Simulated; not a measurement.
# MgRh: do energies and stresses tell the same story?

Computed with DFT PBEsol, scalar-relativistic, plane waves, PAW.

Plane waves to 420 eV, a k mesh through Γ of 14×14×14 on the computed 2-atom cell and Gaussian smearing (0.10 eV); no spin polarisation.

Relaxed cell: Pm-3m, a = 3.083 Å, b = 3.083 Å, c = 3.083 Å, α = 90.00°, β = 90.00°, γ = 90.00°, 2 atoms in the primitive cell. Whether it is the stable form of this composition wasn't checked.

Energies at zero smearing and pressures from the stress tensor, at volumes with shape and atoms relaxed:
| V (Å³/atom) | E − E(first) (meV/atom) | P (GPa) |
| --- | --- | --- |
| 12.889 | 0.00 | 21.69 |
| 13.329 | -49.76 | 14.84 |
| 13.768 | -82.25 | 9.05 |
| 14.207 | -100.11 | 4.15 |
| 14.647 | -105.57 | -0.01 |
| 15.086 | -100.54 | -3.53 |
| 15.526 | -86.59 | -6.52 |
| 16.112 | -56.46 | -9.81 |

Problem. Check P = −dE/dV between neighbouring volumes, and get the bulk modulus from the pressures alone.

Solution. With 1 eV/Å³ = 160.2 GPa:
```
middle V (Å³/atom)  −ΔE/ΔV (GPa) mean P (GPa)
            13.109        18.144        18.265
            13.548        11.845        11.948
            13.988         6.512         6.602
            14.427         1.993         2.073
            14.867        -1.836        -1.768
            15.306        -5.085        -5.025
            15.819        -8.241        -8.163
```

The two differ by 0.12 GPa at most. The mean of two end pressures misses the average over a step by about ΔV² P″/12, up to 0.09 GPa here; with that taken off 0.03 GPa remains. The stress is the derivative of the free energy, not of the energy at zero smearing, and with free energies 0.00 GPa remains. Around V = 14.647 Å³/atom, the two neighbours give B = −V ΔP/ΔV = 14.647 × 7.68 / 0.879 = 128.0 GPa, against B0 = 127.4 GPa from the Birch–Murnaghan fit of the energies.

Wall time of the runs with 2 atoms in the input, where recorded: PBEsol single point (5 runs), 3.2 to 17 s each; PBEsol cell relaxation, 16 s. They ran on one thread of Arm Neoverse V1. Launch command of the longest: `dft run input.yaml --threads 1 --pin off --max-ram 2560MiB --backend cpu --events-out ev --progress --plain --runs-dir out`. The times give a sense of scale, and aren't a controlled comparison. The hosts were shared, so the times are rough. The program was a development build.
